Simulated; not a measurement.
KTmS2, 4 atoms in the cell. The structure is trigonal, space group R-3m (No. 166). Conventional cell: a = 3.976 Å, b = 3.976 Å, c = 21.841 Å, α = 90.00°, β = 90.00°, γ = 120.00°. Tm (site symmetry -3m) has 6 S at 2.72 Å as nearest neighbours. K (site symmetry -3m) is surrounded by 6 S at 3.16 Å. Around S (site symmetry 3m) lie 3 Tm at 2.72 Å. 

| Item | Value |
| --- | --- |
| Program | unnamed code |
| Task | single point |
| Functional | PBE |
| Potentials or basis | built-in PAW |
| Cutoff | 420 eV (not typed: the program's choice for these potentials) |
| k mesh | 8 × 8 × 8 |
| Occupations | fermi-dirac, width 0.05 eV |
| Spin | collinear spin, ferromagnetic start |
| Starting moments | [2.0, 0.0, 0.0, 0.0] μB |

Potentials or basis: built-in PAW.

Run with:

```console
$ dft run input.yaml --threads 2 --pin off --max-ram 5120MiB --backend cpu --events-out ev --progress --plain --runs-dir out
```

Hardware: 2 threads of Arm Neoverse V1, on a shared host.

Question: How long does it take, and how much memory?

Answer: It took 2.5 min on 2 threads of Arm Neoverse V1, with other jobs on the host, peak memory 0.99 GiB. Counts: scf iterations 53, plane waves 1987, k points 150, bands 28.
